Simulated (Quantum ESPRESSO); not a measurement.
# HgS (Fm-3m) in Quantum ESPRESSO: notebook

Runs on HgS. Level: PBE. Tasks: single point, equation of state.

Everything below comes from runs of Quantum ESPRESSO 7.5. Logs are shortened: lines on timing, memory, paths and dates and some standing lists are left out, and cuts for length are marked.

### 1 The crystal as given

Symmetry: Fm-3m, No. 225, cubic system. Conventional cell: a = 5.582 Å, b = 5.582 Å, c = 5.582 Å, α = 90.00°, β = 90.00°, γ = 90.00°. Hg (site symmetry m-3m) is surrounded by 6 S at 2.79 Å. S (site symmetry m-3m) is surrounded by 6 Hg at 2.79 Å.

Measurements of this composition are mostly on another form, of space group No. 152.

### 2 Single point, PBE, spin-orbit coupling, no magnetisation, 20.43 Å³/atom

pw.in reads:

```
&CONTROL
  calculation = 'scf'
  prefix = 'pwscf'
  outdir = './tmp'
  pseudo_dir = './pseudo'
  tprnfor = .true.
  tstress = .true.
  disk_io = 'nowf'
/
&SYSTEM
  ibrav = 0
  nat = 2
  ntyp = 2
  ecutwfc = 66
  nbnd = 40
  occupations = 'smearing'
  smearing = 'fd'
  degauss = 0.00367493
  noncolin = .true.
  lspinorb = .true.
/
&ELECTRONS
  conv_thr = 4d-10
  electron_maxstep = 120
  mixing_beta = 0.5
/
ATOMIC_SPECIES
Hg   200.5920 Hg.upf
S     32.0600 S.upf
CELL_PARAMETERS angstrom
   0.0000000000    2.7337946267    2.7337946267
   2.7337946267    0.0000000000    2.7337946267
   2.7337946267    2.7337946267    0.0000000000
ATOMIC_POSITIONS crystal
Hg     0.0000000000    0.0000000000    0.0000000000
S      0.5000000000    0.5000000000    0.5000000000
K_POINTS automatic
8 8 8 0 0 0
```

Potentials or basis: PseudoDojo 0.4 FR PBE standard.

On the command line:

```bash
> OMP_NUM_THREADS=1 pw.x -in pw.in > pw.out
```

pw.out:

```text
This program is part of the open-source Quantum ESPRESSO suite
     for quantum simulation of materials; please cite
[... 6 lines left out ...]
     using ibrav=0 with symmetry is DISCOURAGED, use correct ibrav instead

     G-vector sticks info
     --------------------
     sticks:   dense  smooth     PW     G-vecs:    dense   smooth      PW
     Sum         955     955    295                19891    19891    3287

     Using Slab Decomposition

     bravais-lattice index     =            0
     lattice parameter (alat)  =       7.3060  a.u.
     unit-cell volume          =     275.7555 (a.u.)^3
     number of atoms/cell      =            2
     number of atomic types    =            2
     number of electrons       =        26.00
     number of Kohn-Sham states=           40
     kinetic-energy cutoff     =      66.0000  Ry
     charge density cutoff     =     264.0000  Ry
     scf convergence threshold =      4.0E-10
     mixing beta               =       0.5000
     number of iterations used =            8  plain     mixing
     Exchange-correlation= PBE
                           (   1   4   3   4   0   0   0)
     Non magnetic calculation with spin-orbit

     celldm(1)=   7.306001  celldm(2)=   0.000000  celldm(3)=   0.000000
     celldm(4)=   0.000000  celldm(5)=   0.000000  celldm(6)=   0.000000

     crystal axes: (cart. coord. in units of alat)
               a(1) = (   0.000000   0.707107   0.707107 )
               a(2) = (   0.707107   0.000000   0.707107 )
               a(3) = (   0.707107   0.707107   0.000000 )

     reciprocal axes: (cart. coord. in units 2 pi/alat)
               b(1) = ( -0.707107  0.707107  0.707107 )
               b(2) = (  0.707107 -0.707107  0.707107 )
               b(3) = (  0.707107  0.707107 -0.707107 )

     PseudoPot. # 1 for Hg read from file:
     Hg.upf
     Pseudo is Norm-conserving + core correction, Zval = 20.0
     Generated using ONCVPSP code by D. R. Hamann
     Using radial grid of 1246 points, 12 beta functions with:
                l(1) =   0
                l(2) =   0
                l(3) =   1
                l(4) =   1
                l(5) =   1
                l(6) =   1
                l(7) =   2
                l(8) =   2
                l(9) =   2
               l(10) =   2
               l(11) =   3
               l(12) =   3

     PseudoPot. # 2 for S  read from file:
     S.upf
     Pseudo is Norm-conserving + core correction, Zval =  6.0
     Generated using ONCVPSP code by D. R. Hamann
     Using radial grid of 1146 points, 10 beta functions with:
                l(1) =   0
                l(2) =   0
                l(3) =   1
                l(4) =   1
                l(5) =   1
                l(6) =   1
                l(7) =   2
                l(8) =   2
                l(9) =   2
               l(10) =   2

     atomic species   valence    mass     pseudopotential
     Hg               20.00   200.59200     Hg( 1.00)
     S                 6.00    32.06000     S ( 1.00)

     48 Sym. Ops., with inversion, found

   Cartesian axes

     site n.     atom                  positions (alat units)
         1        Hg     tau(   1) = (   0.0000000   0.0000000   0.0000000  )
         2        S      tau(   2) = (   0.7071068   0.7071068   0.7071068  )

     number of k points=    29  Fermi-Dirac smearing, width (Ry)=  0.0037
                       cart. coord. in units 2pi/alat
        k(    1) = (   0.0000000   0.0000000   0.0000000), wk =   0.0019531
        k(    2) = (   0.0883883   0.0883883  -0.0883883), wk =   0.0156250
        k(    3) = (   0.1767767   0.1767767  -0.1767767), wk =   0.0156250
        k(    4) = (   0.2651650   0.2651650  -0.2651650), wk =   0.0156250
        k(    5) = (  -0.3535534  -0.3535534   0.3535534), wk =   0.0078125
        k(    6) = (   0.1767767   0.0000000   0.0000000), wk =   0.0117188
[... 21 lines left out ...]
        k(   28) = (  -0.7071068   0.1767767  -0.0000000), wk =   0.0234375
        k(   29) = (  -0.7071068   0.3535534   0.0000000), wk =   0.0117188

     Dense  grid:    19891 G-vectors     FFT dimensions: (  40,  40,  40)

     Initial potential from superposition of free atoms

     starting charge      25.9999, renormalised to      26.0000
     Starting wfcs are   28 randomized atomic wfcs +   12 random wfcs

     Self-consistent Calculation

     iteration #  1     ecut=    66.00 Ry     beta= 0.50
     Davidson diagonalization with overlap
     ethr =  1.00E-02,  avg # of iterations =  7.0

     Threshold (ethr) on eigenvalues was too large:
     Diagonalizing with lowered threshold

     Davidson diagonalization with overlap
     ethr =  3.96E-04,  avg # of iterations =  2.2

     total energy              =    -355.75602244 Ry
     estimated scf accuracy    <       0.10272596 Ry
[... 50 lines left out ...]
     iteration #  9     ecut=    66.00 Ry     beta= 0.50
     Davidson diagonalization with overlap
     ethr =  8.65E-12,  avg # of iterations =  2.0

     End of self-consistent calculation

          k = 0.0000 0.0000 0.0000 (  2445 PWs)   bands (ev):

  -102.7431-102.7431 -64.7323 -64.7323 -46.4663 -46.4663 -46.4663 -46.4663
    -2.2298  -2.2298   3.9543   3.9543   3.9543   3.9543   5.7169   5.7169
     5.7247   5.7247   5.7247   5.7247   9.8051   9.8051  10.0563  10.0563
    10.0563  10.0563  10.7318  10.7318  20.8661  20.8661  20.8951  20.8951
    20.8951  20.8951  21.1474  21.1474  22.0841  22.0841  23.4568  23.4568
[... 147 lines left out ...]
  -102.7431-102.7431 -64.7327 -64.7327 -46.4691 -46.4691 -46.4681 -46.4681
    -1.0503  -1.0503   3.8528   3.8528   4.3713   4.3713   5.2967   5.2967
     5.8562   5.8562   6.1972   6.1972   7.2123   7.2123   7.5315   7.5315
     9.7868   9.7868  12.2551  12.2551  17.7489  17.7489  19.3810  19.3810
    20.0182  20.0182  22.0813  22.0813  23.6294  23.6294  26.4184  26.4184

          k =-0.7071 0.0000 0.0000 (  2498 PWs)   bands (ev):

  -102.7431-102.7431 -64.7327 -64.7327 -46.4693 -46.4693 -46.4679 -46.4679
    -1.2012  -1.2012   3.9597   3.9597   4.6285   4.6285   5.6669   5.6669
     6.2064   6.2064   6.6009   6.6009   6.7360   6.7360   8.5198   8.5198
     8.7786   8.7786   9.7173   9.7173  18.0728  18.0728  20.4760  20.4760
    21.7703  21.7703  22.8021  22.8021  25.2351  25.2351  25.2400  25.2400
[... 43 lines left out ...]
  -102.7431-102.7431 -64.7327 -64.7327 -46.4690 -46.4690 -46.4679 -46.4679
    -1.0192  -1.0192   3.7644   3.7644   4.1893   4.1893   5.0976   5.0976
     5.6764   5.6764   6.0955   6.0955   7.1324   7.1324   8.1980   8.1980
     9.8877   9.8877  13.9304  13.9304  16.7308  16.7308  18.5991  18.5991
    19.1133  19.1133  22.8166  22.8166  23.5028  23.5028  26.4078  26.4078

          k =-0.7071 0.1768-0.0000 (  2496 PWs)   bands (ev):

  -102.7431-102.7431 -64.7327 -64.7327 -46.4692 -46.4692 -46.4681 -46.4681
    -1.1161  -1.1161   3.9088   3.9088   4.5145   4.5145   5.4758   5.4758
     5.9132   5.9132   6.5958   6.5958   7.1182   7.1182   7.8867   7.8867
     8.4574   8.4574  11.7285  11.7285  18.1344  18.1344  19.6606  19.6606
    20.2280  20.2280  22.9216  22.9216  24.8873  24.8873  25.2082  25.2082

          k =-0.7071 0.3536 0.0000 (  2488 PWs)   bands (ev):

  -102.7431-102.7431 -64.7327 -64.7327 -46.4690 -46.4690 -46.4683 -46.4683
    -1.0248  -1.0248   3.8173   3.8173   4.4095   4.4095   5.2718   5.2718
     5.7422   5.7422   6.5547   6.5547   7.6055   7.6055   7.8378   7.8378
     7.9886   7.9886  13.7449  13.7449  17.5537  17.5537  18.8290  18.8290
    18.8371  18.8371  23.8119  23.8119  24.3424  24.3424  25.1794  25.1794

     the Fermi energy is    11.4607 ev

!    total energy              =    -355.78970002 Ry
     estimated scf accuracy    <          2.0E-10 Ry
     smearing contrib. (-TS)   =      -0.00059555 Ry
     internal energy E=F+TS    =    -355.78910448 Ry

     The total energy is F=E-TS. E is the sum of the following terms:
     one-electron contribution =    -166.28284207 Ry
     hartree contribution      =      90.99122511 Ry
     xc contribution           =     -61.71294620 Ry
     ewald contribution        =    -218.78454131 Ry

     convergence has been achieved in   9 iterations

     Forces acting on atoms (cartesian axes, Ry/au):

     atom    1 type  1   force =    -0.00000000   -0.00000000    0.00000000
     atom    2 type  2   force =    -0.00000000   -0.00000000    0.00000000

     Total force =     0.000000     Total SCF correction =     0.000000

     Computing stress (Cartesian axis) and pressure

          total   stress  (Ry/bohr**3)                   (kbar)     P=       33.00
   0.00022434   0.00000000  -0.00000000           33.00        0.00       -0.00
   0.00000000   0.00022434  -0.00000000            0.00       33.00       -0.00
  -0.00000000   0.00000000   0.00022434           -0.00        0.00       33.00

=------------------------------------------------------------------------------=
   JOB DONE.
=------------------------------------------------------------------------------=
```

Run time: 95 s. Hardware: 1 thread of Arm Neoverse V2, shared host; peak memory 0.17 GiB.

Results:

- Free energy: -4840.7655 eV
- Pressure: 3.3 GPa
- Band gap on the k mesh: none (metal or under the smearing width)

### 3 Single point, PBE, spin-orbit coupling, no magnetisation, 20.87 Å³/atom

pw.in: that of step 2 with these lines changed.

```diff
@@ -30,5 +30,5 @@
 CELL_PARAMETERS angstrom
-   0.0000000000    2.7337946267    2.7337946267
-   2.7337946267    0.0000000000    2.7337946267
-   2.7337946267    2.7337946267    0.0000000000
+   0.0000000000    2.7530473358    2.7530473358
+   2.7530473358    0.0000000000    2.7530473358
+   2.7530473358    2.7530473358    0.0000000000
 ATOMIC_POSITIONS crystal
```

Potentials or basis: PseudoDojo 0.4 FR PBE standard.

On the command line:

```bash
> OMP_NUM_THREADS=1 pw.x -in pw.in > pw.out
```

It took 96 s on 1 thread of Arm Neoverse V2, shared host; peak memory 0.18 GiB.

The run converged. Its results:

```
Free energy            : -4840.7788 eV
Pressure               : 1.6 GPa
Band gap on the k mesh : none (metal or under the smearing width)
```

### 4 Single point, PBE, spin-orbit coupling, no magnetisation, 21.30 Å³/atom

pw.in: that of step 3 with these lines changed.

```diff
@@ -30,5 +30,5 @@
 CELL_PARAMETERS angstrom
-   0.0000000000    2.7530473358    2.7530473358
-   2.7530473358    0.0000000000    2.7530473358
-   2.7530473358    2.7530473358    0.0000000000
+   0.0000000000    2.7720344692    2.7720344692
+   2.7720344692    0.0000000000    2.7720344692
+   2.7720344692    2.7720344692    0.0000000000
 ATOMIC_POSITIONS crystal
```

On the command line:

```bash
> OMP_NUM_THREADS=1 pw.x -in pw.in > pw.out
```

Run time: 97 s. Hardware: 1 thread of Arm Neoverse V2, shared host; peak memory 0.18 GiB.

Results (log left out):

```yaml
Free_energy: -4840.7834 eV
Pressure: 0.1 GPa
Band_gap_on_the_k_mesh: none (metal or under the smearing width)
```

### 5 Single point, PBE, spin-orbit coupling, no magnetisation, 21.74 Å³/atom

pw.in: that of step 4 with these lines changed.

```diff
@@ -30,5 +30,5 @@
 CELL_PARAMETERS angstrom
-   0.0000000000    2.7720344692    2.7720344692
-   2.7720344692    0.0000000000    2.7720344692
-   2.7720344692    2.7720344692    0.0000000000
+   0.0000000000    2.7907650000    2.7907650000
+   2.7907650000    0.0000000000    2.7907650000
+   2.7907650000    2.7907650000    0.0000000000
 ATOMIC_POSITIONS crystal
```

On the command line:

```bash
> OMP_NUM_THREADS=1 pw.x -in pw.in > pw.out
```

Wall time 97 s (1 thread of Arm Neoverse V2, shared host); peak memory 0.18 GiB.

The run converged. Its results:

* Free energy: -4840.7804 eV
* Pressure: -1.2 GPa
* Band gap on the k mesh: none (metal or under the smearing width)

### 6 Single point, PBE, spin-orbit coupling, no magnetisation, 22.17 Å³/atom

pw.in: that of step 5 with these lines changed.

```diff
@@ -30,5 +30,5 @@
 CELL_PARAMETERS angstrom
-   0.0000000000    2.7907650000    2.7907650000
-   2.7907650000    0.0000000000    2.7907650000
-   2.7907650000    2.7907650000    0.0000000000
+   0.0000000000    2.8092474260    2.8092474260
+   2.8092474260    0.0000000000    2.8092474260
+   2.8092474260    2.8092474260    0.0000000000
 ATOMIC_POSITIONS crystal
```

Potentials or basis: PseudoDojo 0.4 FR PBE standard.

On the command line:

```bash
> OMP_NUM_THREADS=1 pw.x -in pw.in > pw.out
```

Run time: 1.7 min. Hardware: 1 thread of Arm Neoverse V2, shared host; peak memory 0.18 GiB.

It converged, with:

```yaml
Free_energy: -4840.7705 eV
Pressure: -2.4 GPa
Band_gap_on_the_k_mesh: none (metal or under the smearing width)
```

### 7 Single point, PBE, spin-orbit coupling, no magnetisation, 22.60 Å³/atom

pw.in: that of step 6 with these lines changed.

```diff
@@ -30,5 +30,5 @@
 CELL_PARAMETERS angstrom
-   0.0000000000    2.8092474260    2.8092474260
-   2.8092474260    0.0000000000    2.8092474260
-   2.8092474260    2.8092474260    0.0000000000
+   0.0000000000    2.8274898036    2.8274898036
+   2.8274898036    0.0000000000    2.8274898036
+   2.8274898036    2.8274898036    0.0000000000
 ATOMIC_POSITIONS crystal
```

On the command line:

```bash
> OMP_NUM_THREADS=1 pw.x -in pw.in > pw.out
```

Run time: 90 s. Hardware: 1 thread of Arm Neoverse V2, shared host; peak memory 0.18 GiB.

The run converged. Its results:

| Quantity | Value |
| --- | --- |
| Free energy | -4840.7547 eV |
| Pressure | -3.4 GPa |
| Band gap on the k mesh | none (metal or under the smearing width) |

### 8 Single point, PBE, spin-orbit coupling, no magnetisation, 23.04 Å³/atom

pw.in: that of step 7 with these lines changed.

```diff
@@ -30,5 +30,5 @@
 CELL_PARAMETERS angstrom
-   0.0000000000    2.8274898036    2.8274898036
-   2.8274898036    0.0000000000    2.8274898036
-   2.8274898036    2.8274898036    0.0000000000
+   0.0000000000    2.8454997784    2.8454997784
+   2.8454997784    0.0000000000    2.8454997784
+   2.8454997784    2.8454997784    0.0000000000
 ATOMIC_POSITIONS crystal
```

On the command line:

```bash
> OMP_NUM_THREADS=1 pw.x -in pw.in > pw.out
```

Wall time 90 s (1 thread of Arm Neoverse V2, shared host); peak memory 0.19 GiB.

The run converged. Its results:

* Free energy: -4840.7336 eV
* Pressure: -4.4 GPa
* Band gap on the k mesh: none (metal or under the smearing width)

### 9 Equation of state, PBE, spin-orbit coupling, no magnetisation

Potentials or basis: PseudoDojo 0.4 FR PBE standard.

No new run: the results of the series are fitted here.

Results:

```
Equilibrium volume                      : 21.34 Å³/atom
Bulk modulus                            : 69 GPa
Pressure derivative of the bulk modulus : 5.2
```

Energy against volume, from the lowest point:
| volume (Å³/atom) | energy (meV/atom) |
| --- | --- |
| 20.431 | 8.98 |
| 20.866 | 2.31 |
| 21.301 | 0.00 |
| 21.736 | 1.54 |
| 22.170 | 6.46 |
| 22.605 | 14.37 |
| 23.040 | 24.91 |
